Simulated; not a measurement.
Density of states of SnS (Aem2, a = 10.993 Å, b = 5.736 Å, c = 5.758 Å, α = 90.00°, β = 90.00°, γ = 90.00°), in states per eV and primitive cell, averaged over bins of 0.5 eV. Theory: DFT PBEsol, scalar-relativistic, plane waves, PAW.

Cutoff 420 eV; k points 4×8×8 on the computed 4-atom cell (Γ-centred); Gaussian smearing, width 0.02 eV; no spin polarisation.

The cell is relaxed at this level. The states (both spins) are summed by tetrahedra on a 6×12×12 mesh at the self-consistent density. Energies are bin centres; the table starts no lower than −8 eV and ends at 6 eV, or lower where the solved bands end.

The gap is 1.28 eV at this level, with the zero inside it.

```tsv
E − E_F (eV)	total	S 3p	Sn 5p	Sn 5s	S 3s
-7.80	2.97	0.99	0.05	1.85	0.08
-7.30	2.22	0.69	0.07	1.28	0.17
-6.80	1.40	0.44	0.04	0.74	0.17
-6.30	0.47	0.15	0.01	0.22	0.09
-5.80	0.79	0.36	0.18	0.17	0.07
-5.30	1.07	0.57	0.32	0.12	0.05
-4.80	1.07	0.66	0.34	0.05	0.01
-4.30	2.93	1.81	0.86	0.21	0.02
-3.80	3.47	2.37	0.95	0.08	0.02
-3.30	2.60	1.93	0.56	0.04	0.03
-2.80	4.30	3.34	0.65	0.22	0.03
-2.30	2.40	1.60	0.42	0.33	0.01
-1.80	1.33	0.70	0.29	0.31	0.01
-1.30	3.48	1.88	0.70	0.76	0.07
-0.80	1.08	0.64	0.18	0.23	0.02
-0.30	0.00	0.00	0.00	0.00	0.00
0.20	0.00	0.00	0.00	0.00	0.00
0.70	0.54	0.04	0.41	0.01	0.05
1.20	2.96	0.26	2.21	0.09	0.26
1.70	2.39	0.28	1.76	0.04	0.18
2.20	3.02	0.49	2.17	0.05	0.10
2.70	3.07	0.61	2.00	0.05	0.08
3.20	3.55	0.73	2.01	0.06	0.06
3.70	4.17	0.94	2.27	0.08	0.05
4.20	3.94	0.82	1.79	0.05	0.05
4.70	2.01	0.20	0.37	0.01	0.02
5.20	3.17	0.25	0.37	0.02	0.01
```

The columns after the total are the Löwdin projections on the occupied valence shells of the potentials. The rest of the total lies in shells that are empty in the free atom, which aren't projected, and between the atoms.

The cell holds layers, and where no dispersion correction was added their binding is poorly described.

This form isn't the usual stable structure of the compound.

Cost: 1 run of about 3.5 core-minutes, on Arm Neoverse V1 (shared hosts).